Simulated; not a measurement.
# Where the states of SnSb lie

```cif
data_structure
_symmetry_space_group_name_H-M 'Fm-3m'
_symmetry_Int_Tables_number 225
_cell_length_a 6.1300
_cell_length_b 6.1300
_cell_length_c 6.1300
_cell_angle_alpha 90.000
_cell_angle_beta 90.000
_cell_angle_gamma 90.000
_cell_volume 230.35
loop_
_atom_site_label
_atom_site_type_symbol
_atom_site_symmetry_multiplicity
_atom_site_Wyckoff_symbol
_atom_site_fract_x
_atom_site_fract_y
_atom_site_fract_z
_atom_site_occupancy
Sn1 Sn 4 a 0.00000 0.00000 0.00000 1
Sb1 Sb 4 b 0.50000 0.00000 0.00000 1
```

The runs use the primitive cell with vectors (0.000, 3.065, 3.065), (3.065, 0.000, 3.065), (3.065, 3.065, 0.000) Å, to which the k mesh refers.

The cell is COD entry 9008724, as deposited and not checked against the literature; nothing was relaxed.

No spin–orbit coupling, which matters for the heavy atoms here.

All numbers below come from an electronic-structure code, DFT, PBE, all-electron LAPW, scalar-relativistic.

Settings: a Γ-centred 9×9×9 k mesh, Fermi–Dirac smearing of 0.03 eV, basis error target 1 meV/atom, no spin polarisation.

States per eV and cell, averaged over 0.4 eV, from -9.8 to 1.2 eV, with energies (bin centres) from the Fermi level; empty bins are left out. 

```json
{"E (eV)": "-9.7", "total": "0.96"}
{"E (eV)": "-9.3", "total": "1.39"}
{"E (eV)": "-8.9", "total": "0.77"}
{"E (eV)": "-7.7", "total": "0.36"}
{"E (eV)": "-7.3", "total": "1.07"}
{"E (eV)": "-6.9", "total": "1.08"}
{"E (eV)": "-6.5", "total": "0.74"}
{"E (eV)": "-6.1", "total": "0.60"}
{"E (eV)": "-5.7", "total": "0.45"}
{"E (eV)": "-5.3", "total": "0.24"}
{"E (eV)": "-4.9", "total": "0.29"}
{"E (eV)": "-4.5", "total": "0.51"}
{"E (eV)": "-4.1", "total": "0.68"}
{"E (eV)": "-3.7", "total": "0.76"}
{"E (eV)": "-3.3", "total": "0.93"}
{"E (eV)": "-2.9", "total": "1.26"}
{"E (eV)": "-2.5", "total": "1.37"}
{"E (eV)": "-2.1", "total": "1.31"}
{"E (eV)": "-1.7", "total": "1.32"}
{"E (eV)": "-1.3", "total": "1.33"}
{"E (eV)": "-0.9", "total": "1.35"}
{"E (eV)": "-0.5", "total": "1.19"}
{"E (eV)": "-0.1", "total": "1.01"}
{"E (eV)": "0.3", "total": "1.29"}
{"E (eV)": "0.7", "total": "0.68"}
{"E (eV)": "1.1", "total": "0.22"}
```

The run behind this (2 atoms in its input) took 20 s of wall time on one thread (processor not recorded). Command: `dft run input.yaml --threads 1 --pin off --max-ram 2048MiB --backend cpu --events-out ev --progress --plain --runs-dir out`. The program was a development build.
